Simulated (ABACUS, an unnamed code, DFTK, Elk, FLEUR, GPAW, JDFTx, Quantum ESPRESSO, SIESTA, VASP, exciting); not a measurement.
Si: 12 runs at one level of theory

```xyz
2
Lattice="0.0000 2.7219 2.7219 2.7219 0.0000 2.7219 2.7219 2.7219 0.0000" Properties=species:S:1:pos:R:3 pbc="T T T"
Si    2.7219    2.7219    2.7219
Si    4.0828    4.0828    4.0828
```

Alike in all runs: task equation of state; functional PBE; k mesh 8 × 8 × 8; occupations fermi-dirac, width 0.05 eV; no spin polarisation; no spin-orbit coupling.

```csv
program and potentials,plane-wave cutoff (eV),notes,equilibrium volume (Å³/atom),bulk modulus (GPa)
"Quantum ESPRESSO, SSSP 1.3 efficiency PBE",748,-,20.45,88.9
"DFTK, PseudoDojo SR PBE 0.4.1 standard (PBE)",653,-,20.45,88.4
"ABACUS, PseudoDojo NC SR 0.4.1 PBE standard, plane waves",490,-,20.45,88.4
"FLEUR, all-electron, FLAPW",-,-,20.46,88.7
"unnamed code, unnamed-code PAW (earlier soft set)",420,-,20.46,89.0
"exciting, all-electron LAPW+lo, shipped species files, valence relativity iora*",-,-,20.47,88.6
"GPAW, GPAW PAW data sets (gpaw-data 1.2.1)",600,-,20.52,88.7
"JDFTx, PseudoDojo-SR-PBE-0.5-standard",490,-,20.45,88.4
"unnamed code, all-electron LAPW, scalar-relativistic",-,-,20.45,88.6
"SIESTA, files PseudoDojo sr-pbe-0.4.1-standard, DZP (energy shift 0.002 Ry)",-,atomic basis,20.75,86.4
"Elk, all-electron APW+lo, large basis",-,-,20.46,88.6
"VASP, PBE PAW files Si, 520 eV",520,-,20.45,89.0
```

The equilibrium volume spans 20.45 (VASP, PBE PAW files Si, 520 eV) to 20.75 Å³/atom (SIESTA, files PseudoDojo sr-pbe-0.4.1-standard, DZP (energy shift 0.002 Ry)), with all-electron results at 20.45 to 20.47. The bulk modulus spans 86.4 (SIESTA, files PseudoDojo sr-pbe-0.4.1-standard, DZP (energy shift 0.002 Ry)) to 89.0 GPa (unnamed code, unnamed-code PAW (earlier soft set)), with all-electron results at 88.6 to 88.7. Rows in atomic bases carry the error of their basis and grid, which can be large.

Differences between rows come from potentials, basis sets and numerical settings, since the functional is the same but for its coding. Runs on potential files found faulty are left out.

Timing (inputs of 2 atoms): PBE equation of state in the unnamed code (2 runs), 5.6 to 23 s each on one thread. The times give a sense of scale. The hosts were shared, so the times are rough. The unnamed code was a development build. The version of Quantum ESPRESSO was 7.5.
